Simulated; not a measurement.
H₂W₂O₇: O-17 NMR of the central transition

Cell: a computed structure from the Materials Project (it need not be an observed phase), taken as it stands.

Space group Fdd2 (No. 43); a = 10.4209, b = 10.4284, c = 10.4263 Å.

```
site  Wyckoff  site symmetry       x       y       z
   H      16b              1  0.4431  0.5473  0.8263
   W      16b              1  0.3751  0.3754  0.4989
  O9      16b              1  0.5671  0.7500  0.6252
 O11       8a            ..2  0.7500  0.7500  0.8085
 O12       8a            ..2  0.2500  0.2500  0.4434
 O13      16b              1  0.2501  0.4325  0.6254
 O21       8a            ..2  0.5000  0.5000  0.8833
```

One atom of each set is listed; the run and its k-mesh use a cell of 22 atoms with edges of 7.37, 7.37, 7.37 Å.

Level of theory: DFT, PBE, plane waves and PAW, scalar-relativistic, 420 eV cutoff, Γ-centred 4×4×4 k-points, Fermi–Dirac smearing 0.02 eV.

O-17 has I = 5/2 and Q = -25.58 mb (Pyykkö 2018); at 7.05 T its Larmor frequency is ν₀ = 40.7 MHz. Only the quadrupole interaction is simulated: positions count from each site's isotropic chemical shift, and shift anisotropy, dipolar and J coupling are left out, though they dominate static lines narrower than about 10 kHz.

(1) Give C_Q, η, the quadrupolar product P_Q = |C_Q|(1 + η²/3)^½, the second-order isotropic shift and the breadth of the pattern (static powder) for each O site.

Answers

(1) 

| site | first shell | C_Q (MHz) | η | P_Q (MHz) | δ_QIS (ppm) | breadth (kHz) |
| --- | --- | --- | --- | --- | --- | --- |
| O9 | 2 W at 1.93–1.95 Å, angle 144° | -1.72 | 0.21 | 1.74 | -10.9 | 2.70 |
| O11 | 2 W at 1.94 Å, angle 143° | -1.77 | 0.23 | 1.79 | -11.6 | 2.92 |
| O12 | 2 W at 1.94 Å, angle 145° | -1.64 | 0.20 | 1.65 | -9.86 | 2.44 |
| O13 | 2 W at 1.93–1.95 Å, angle 144° | -1.70 | 0.23 | 1.71 | -10.6 | 2.67 |
| O21 | 2 H at 0.97 Å, angle 105° | 10.2 | 0.77 | 11.2 | -451 | 136 |

δ_QIS = −(ν_Q²/30ν₀²)[I(I+1) − 3/4](1 + η²/3) × 10⁶ ppm with ν_Q = 3|C_Q|/[2I(2I−1)]; it falls as 1/B₀² in ppm, and the breadth as 1/B₀ in kHz.

At O9, O11, O12 and O13 V_zz runs parallel to the line that joins its two neighbours (within 3°) in each case.

At this cell the PBE pressure is -5 GPa, so with PBE the cell would shrink if it were relaxed. The entry's cell may itself be off. The largest force is 0.5 eV/Å, so the atoms aren't at the calculated equilibrium and relaxing them would move these values. Without spin–orbit coupling the gradients at and beside W can be off by some per cent, at some sites by more.

The run took 83 s of wall time (84 s of CPU time) and 0.68 GiB at its peak, on 1 thread of Arm Neoverse V2 (aarch64; 8 cores open to the job, memory cap 2.5 GiB, no GPU), a shared host with a load of 0.6 a core.
